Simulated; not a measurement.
Cl2 on a (111) slab of HfO2 (Fm-3m (No. 225)), 9 planes, outer planes O (top) and O (bottom), its top face closed with OH (H on the anions), its bottom face bare, 1 a cell of 44.6 Å², relaxed and still whole (its atoms last):

```
CELL_PARAMETERS angstrom
7.17414 0.00000 0.00000
-3.58707 6.21299 0.00000
0.00000 0.00000 27.48286
ATOMIC_POSITIONS crystal
O 0.50000 0.50000 0.29109
O 0.50000 0.00000 0.29109
O 0.00000 0.50000 0.29109
O 0.00000 0.00000 0.29109
Hf 0.33333 0.16667 0.31773
Hf 0.33333 0.66667 0.31773
Hf 0.83333 0.16667 0.31773
Hf 0.83333 0.66667 0.31773
O 0.66667 0.33333 0.34438
O 0.66667 0.83333 0.34438
O 0.16667 0.33333 0.34438
O 0.16667 0.83333 0.34438
O 0.83333 0.66667 0.39766
O 0.83333 0.16667 0.39766
O 0.33333 0.66667 0.39766
O 0.33333 0.16667 0.39766
Hf 0.66667 0.33333 0.42430
Hf 0.66667 0.83333 0.42430
Hf 0.16667 0.33333 0.42430
Hf 0.16667 0.83333 0.42430
O 0.00000 0.50000 0.45094
O 0.00000 0.00000 0.45094
O 0.50000 0.50000 0.45094
O 0.50000 0.00000 0.45094
O 0.16885 0.81216 0.50657
O 0.18072 0.36842 0.50729
O 0.66081 0.82074 0.50004
O 0.66902 0.34541 0.50378
Hf 0.97606 0.48883 0.53143
Hf 0.99771 0.99823 0.53379
Hf 0.50330 0.50652 0.52704
Hf 0.49859 0.00562 0.53047
O 0.42795 0.71507 0.57096
O 0.33232 0.16472 0.55324
O 0.83116 0.67734 0.56175
O 0.82140 0.15092 0.54809
O 0.05847 0.48050 0.60644
O 0.01934 0.09555 0.61716
O 0.69891 0.50292 0.64828
O 0.55815 0.08662 0.62572
H 0.99131 0.52127 0.63189
H 0.04199 0.24834 0.61626
H 0.64005 0.56408 0.67095
H 0.59609 0.23558 0.63605
H 0.30856 0.64859 0.59545
H 0.14765 0.10783 0.63224
H 0.74884 0.59679 0.61836
H 0.69555 0.08893 0.62500
Cl 0.35237 0.55605 0.73753
Cl 0.43826 0.80981 0.69061
```

Computed with DFT PBE+D3(BJ), scalar-relativistic, plane waves, PAW. Plane waves to 420 eV, a k mesh through Γ of 3×3×1 on the computed 50-atom cell and Gaussian smearing (0.05 eV); no spin polarisation. The cell repeats along c with a dipole correction in the vacuum.

It binds with 0.86 eV a molecule against the clean slab and the free molecule (no zero-point or thermal terms); its shortest contact is Cl–O 2.48 Å. Take first-order desorption with no barrier to adsorption, no reaction on the face and an assumed prefactor of 10^13 s⁻¹.

Problem. How long does a molecule stay at 473 K?

Solution. τ = ν⁻¹·exp(E/k_BT) with k_BT = 0.0408 eV: E/k_BT = 21.1, so τ ≈ 1×10^-4 s. At about one hit a site a second (10⁻⁶ mbar) the coverage is near τ × 1 s⁻¹, so a layer needs roughly 7×10^-3 mbar.

Problem. Where does its peak lie in a desorption experiment heated at 5 K/s?

Solution. The peak obeys E/(k_B·T_p²) = (ν/β)·exp(−E/k_BT_p). Solving gives T_p ≈ 325 K (E/k_BT_p = 30.7). An error of 0.1 eV in E moves it by about 38 K, and larger molecules have larger prefactors, which lowers it.

Problem. Is this physisorption or chemisorption?

Solution. The tightest contact, Cl–O 2.48 Å, is 1.48 times the sum of covalent radii, and deformation and lateral interaction add up to -0.36 eV; about 0.09 e cross the plane between them. This is physisorption.

The molecule may also break up before it leaves, which wasn't tried.

The reference crystal is the fluorite-type form of HfO2, which isn't its usual structure.

Wall time of the runs, where recorded: PBE+D3(BJ) cell relaxation (3 atoms), 2.6 s on 4 threads; PBE+D3(BJ) single point (3 runs, 2 to 50 atoms), 2.2 to 40 s each on 8 threads; PBE+D3(BJ) relaxation (4 runs, 2 to 50 atoms), 26 s to 36 min each on 1 to 8 threads. They ran on various Intel Xeon processors (where recorded). Launch command of the longest: `dft run input.yaml --threads 8 --pin off --max-ram 20480MiB --backend cpu --events-out ev --progress --plain --runs-dir out`. Each time covers all that its run computed. Some hosts were shared, so the times are rough. The program was a development build.
